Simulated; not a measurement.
**Stiffness of EuSe from strained cells**

```xyz
2
Lattice="0.0000 3.0890 3.0890 3.0890 0.0000 3.0890 3.0890 3.0890 0.0000" Properties=species:S:1:pos:R:3 pbc="T T T"
Eu    0.0000    0.0000    0.0000
Se    3.0890    3.0890    3.0890
```

Atom numbers follow the list: Eu1, Se2.

The cell is COD entry 1537358, as deposited and not checked against the literature; nothing was relaxed. It is an old determination, and later ones may differ.

Where the f shell is localised, expect the real compound to differ from this run without U.

The magnetic state is the one reached from the start moments; no search over orders was made, so it needn't be the ground state.

No spin–orbit coupling, which matters for the heavy atoms here.

Method: DFT, PBE, all-electron LAPW, scalar-relativistic.

The runs use a Γ-centred 12×12×12 k mesh, Fermi–Dirac smearing of 0.08 eV, basis error target 0.5 meV/atom, spin-polarised from start moments Eu1 7 μB.

The unstrained cell is at -1.33 GPa. Large strains and very small stresses are left out. Each strain is applied once, with fractional coordinates held (clamped ions), and σ below is the change of stress, positive in tension. One finite strain gives stress–strain coefficients at this pressure with an error of the order of the strain times third-order constants, a few per cent for each per cent of strain. In a metal the k mesh adds noise of tens of per cent to soft shears.

Q: Estimate the stiffness probed by this change, and the stress that it gives: xy engineering shear strain of -2 %.

A: σxy = -0.45 GPa and γxy = 2εxy = -0.0200, so C44 (clamped ions) = σxy/γxy = 22 GPa.

Of two timed runs behind this (inputs of 2 atoms), the shorter needed 2.3 min of wall time and the longer 5 min, on one thread of Arm Neoverse V1 (where recorded). Launch command: `dft run input.yaml --threads 1 --pin off --max-ram 3072MiB --backend cpu --events-out ev --progress --plain --runs-dir out`. Some hosts were shared, so the times are rough. The program was a development build.
